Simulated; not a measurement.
Exact exchange in K2Se: computed gaps and pressures at one geometry

```cif
data_structure
_symmetry_space_group_name_H-M 'Fm-3m'
_symmetry_Int_Tables_number 225
_cell_length_a 7.6760
_cell_length_b 7.6760
_cell_length_c 7.6760
_cell_angle_alpha 90.000
_cell_angle_beta 90.000
_cell_angle_gamma 90.000
_cell_volume 452.28
loop_
_atom_site_label
_atom_site_type_symbol
_atom_site_symmetry_multiplicity
_atom_site_Wyckoff_symbol
_atom_site_fract_x
_atom_site_fract_y
_atom_site_fract_z
_atom_site_occupancy
K1 K 8 c 0.25000 0.75000 0.75000 1
Se1 Se 4 a 0.00000 0.00000 0.00000 1
```

All runs: unnamed code, plane waves and PAW, scalar-relativistic (no spin–orbit coupling), 4×4×4 k-mesh, Gaussian smearing of 0.05 eV, no spin polarisation. Semilocal reference PBE: gap 2.15 eV, pressure 0.5 GPa. The hybrids carry no U.

Q: How do gap and pressure depend on the exact exchange?

A: 
```tsv
functional	gap	pressure (GPa)	cutoff (eV)	core-seconds
HSE06-type hybrid with an exact-exchange fraction of 0.15 and a screening parameter of 0.3 Å⁻¹	2.55 eV	0.3	420	34
PBE0-type hybrid with an exact-exchange fraction of 0.1	2.76 eV	0.3	420	34
HSE06-type hybrid with an exact-exchange fraction of 0.15 and a screening parameter of 0.1 Å⁻¹	2.85 eV	0.3	420	35
HSE06-type hybrid with an exact-exchange fraction of 0.45 and a screening parameter of 0.5 Å⁻¹	2.88 eV	0.1	420	42
PBE0-type hybrid with an exact-exchange fraction of 0.15	3.06 eV	0.3	420	34
B3LYP	3.38 eV	0.7	420	35
PBE0	3.69 eV	0.2	420	35
PBE0-type hybrid with an exact-exchange fraction taken as 1/ε∞	4.03 eV	0.1	420	66
```

In the PBE0 form the gap grows almost linearly with the exact-exchange fraction, by 0.62 eV for each tenth. The dielectric-dependent PBE0 form takes the fraction 0.303 = 1/ε∞, that is ε∞ = 3.3. On shared hosts the hybrid runs at the reference's cutoff took roughly 20 to 38 times the core time of the semilocal one on the same mesh, with some more bands.

Caveats: core times come from shared hosts and scatter; gaps are read on a coarse mesh; stress loosely converged.

Hardware used for the timed runs behind this: 4 threads of Arm Neoverse V2. The machines were shared with other jobs. The program was a development build.
